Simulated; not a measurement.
Calculated gradients around a point defect for K2Te with Cu replacing K

Defect: Cu replacing K, neutral cell, 24 atoms; a supercell of K2Te (antifluorite type, Fm-3m) built from a COD entry, with all atoms left at the host's positions.

Space group F-43m (No. 216); a = 16.3040 Å.

```csv
site,Wyckoff,site symmetry,x,y,z
Cu,4a,-43m,0.5000,0.0000,0.5000
K2,24g,2.mm,0.7500,0.0000,0.7500
K8,4b,-43m,0.0000,0.5000,0.0000
K9,4d,-43m,0.7500,0.7500,0.7500
K10,24f,2.mm,0.0000,0.7500,0.0000
K16,4c,-43m,0.2500,0.2500,0.2500
Te17,16e,.3m,0.3750,0.1250,0.3750
Te20,16e,.3m,0.8750,0.8750,0.6250
```

One atom of each set is listed; the run and its k-mesh use a cell of 24 atoms with edges of 11.53, 11.53, 11.53 Å.

All values are calculated (DFT, PBE, plane waves and PAW, scalar-relativistic, 420 eV cutoff, Γ-centred 2×2×2 k-points, Fermi–Dirac smearing 0.01 eV), not measured.

C_Q = eQV_zz/h, which is 24.18 MHz for Q = 1 b and V_zz = 10²¹ V/m²; η = (V_xx − V_yy)/V_zz.

Moments used: Q(63Cu) = -220.0 mb; Q(39K) = 60.30 mb. A dash for C_Q marks nuclei without such a moment.

Problem. List the sites by distance from the defect with their parameters.

Solution. The run is not spin-polarised.

```json
{"site": "Cu", "atoms alike": "1", "distance (Å)": "0.00", "to the next image (Å)": "11.53", "V_zz (10²¹ V/m²)": "0.00", "η": "–", "C_Q (MHz)": "0"}
{"site": "Te17", "atoms alike": "4", "distance (Å)": "3.53", "to the next image (Å)": "8.88", "V_zz (10²¹ V/m²)": "20.6", "η": "0.00", "C_Q (MHz)": "–"}
{"site": "K10", "atoms alike": "6", "distance (Å)": "4.08", "to the next image (Å)": "9.11", "V_zz (10²¹ V/m²)": "-0.29", "η": "0.74", "C_Q (MHz)": "-0.417"}
{"site": "K2", "atoms alike": "6", "distance (Å)": "5.76", "to the next image (Å)": "5.76", "V_zz (10²¹ V/m²)": "0.080", "η": "0.61", "C_Q (MHz)": "0.117"}
{"site": "Te20", "atoms alike": "4", "distance (Å)": "6.76", "to the next image (Å)": "6.76", "V_zz (10²¹ V/m²)": "-0.057", "η": "0.00", "C_Q (MHz)": "–"}
{"site": "K9", "atoms alike": "1", "distance (Å)": "7.06", "to the next image (Å)": "7.06", "V_zz (10²¹ V/m²)": "0.00", "η": "–", "C_Q (MHz)": "0"}
{"site": "K8", "atoms alike": "1", "distance (Å)": "8.15", "to the next image (Å)": "8.15", "V_zz (10²¹ V/m²)": "0.00", "η": "–", "C_Q (MHz)": "0"}
```

The nearest sites are listed, then the nearest (where missing) and the farthest of each element: 7 of 8 sites.

In the pure host every site is cubic and has no gradient, so all of these come from the defect and its images.

The impurity has 4 Te at 3.53 Å, 6 K at 4.08 Å.

The defect repeats with the cell of 24 atoms, so it feels its images. K2, Te20, K9 and K8 lie about as near to a second image as to the first, so V_zz and η there (zeros too) aren't those beside a lone defect. Without spin–orbit coupling the gradients at and beside Te can be off by some per cent, at some sites by more. The neighbours have not yet relaxed around the defect (largest force 0.45 eV/Å), and relaxing can change the values around it severalfold.

Hardware: 1 thread of Arm Neoverse V2 (aarch64; 8 cores open to the job, memory cap 3.0 GiB, no GPU), a shared host with a load of 0.3 a core. Wall time 51 s, CPU time 51 s, peak memory 1.5 GiB.
